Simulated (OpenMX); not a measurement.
Set up this calculation in OpenMX 3.8.5, as the native input.

```yaml
Task: band structure
Functional: LDA
Potentials_or_basis: OpenMX 2013 LDA set, Ti7.0-s3p2d2, S7.0-s2p2d1f1, grid cutoff 400 Ry
k_mesh: 9 × 9 × 5
Occupations: fermi-dirac, width 0.05 eV
Spin: no spin polarisation
Mixing_scheme: rmm-diisk
SCF_threshold: 1e-08 Ha
Solver: band
Max_SCF_cycles: 100
```

TiS2:

```
Ti S
1.0
     3.41200    0.00000    0.00000
    -1.70600    2.95488    0.00000
     0.00000    0.00000    5.69500
Ti S
1 2
Direct
  0.00000 0.00000 0.00000
  0.66667 0.33333 0.75000
  0.33333 0.66667 0.25000
```

One way to write it, as run:

TiS2.dat

```
System.CurrrentDirectory             ./
System.Name                          TiS2
DATA.PATH                            ./DFT_DATA13
level.of.stdout                      1
level.of.fileout                     1
Species.Number                       2
<Definition.of.Atomic.Species
  Ti  Ti7.0-s3p2d2           Ti_CA13
  S   S7.0-s2p2d1f1          S_CA13
Definition.of.Atomic.Species>

Atoms.Number                         3
Atoms.SpeciesAndCoordinates.Unit     FRAC
<Atoms.SpeciesAndCoordinates
    1  Ti    0.0000000000    0.0000000000    0.0000000000   6.000  6.000
    2  S     0.6666666667    0.3333333333    0.7500000000   3.000  3.000
    3  S     0.3333333333    0.6666666667    0.2500000000   3.000  3.000
Atoms.SpeciesAndCoordinates>

Atoms.UnitVectors.Unit               Ang
<Atoms.UnitVectors
     3.4120000000    0.0000000000    0.0000000000
    -1.7060000000    2.9548786777    0.0000000000
     0.0000000000    0.0000000000    5.6950000000
Atoms.UnitVectors>

scf.XcType                           LDA
scf.SpinPolarization                 off
scf.ElectronicTemperature            580.226
scf.energycutoff                     400.0
scf.maxIter                          100
scf.EigenvalueSolver                 band
scf.Kgrid                            9 9 5
scf.Mixing.Type                      rmm-diisk
scf.Init.Mixing.Weight               0.05
scf.Min.Mixing.Weight                0.001
scf.Max.Mixing.Weight                0.3
scf.Mixing.History                   25
scf.Mixing.StartPulay                8
scf.criterion                        1.0e-8
scf.stress.tensor                    on
MD.Type                              nomd
Band.dispersion                      on
Band.Nkpath                          9
<Band.kpath
   11   0.000000  0.000000  0.000000    0.500000  0.000000  0.000000  G M
    7   0.500000  0.000000  0.000000    0.333333  0.333333  0.000000  M K
   13   0.333333  0.333333  0.000000    0.000000  0.000000  0.000000  K G
    6   0.000000  0.000000  0.000000    0.000000  0.000000  0.500000  G A
   11   0.000000  0.000000  0.500000    0.500000  0.000000  0.500000  A L
    7   0.500000  0.000000  0.500000    0.333333  0.333333  0.500000  L H
   13   0.333333  0.333333  0.500000    0.000000  0.000000  0.500000  H A
    6   0.500000  0.000000  0.500000    0.500000  0.000000  0.000000  L M
    6   0.333333  0.333333  0.000000    0.333333  0.333333  0.500000  K H
Band.kpath>
```

Potentials or basis: OpenMX 2013 LDA set, Ti7.0-s3p2d2, S7.0-s2p2d1f1, grid cutoff 400 Ry.

The run is started by

```console
$ openmx TiS2.dat -nt 1 > TiS2.std
```

Results of the run:

* Pressure: -5.9 GPa
* Largest force: 0.244 eV/Å
* Band gap along the path: none (metal or under the smearing width)
* Mulliken charges: Ti +0.49; S -0.25 e

Caveat: Mulliken charges move with the basis; the basis of atomic orbitals isn't converged, which shifts pressures, moduli and gaps.

Run time: 4.2 min on 1 thread of Intel(R) Xeon(R) Platinum 8488C (Sapphire Rapids), with other jobs on the host, peak memory 0.94 GiB.
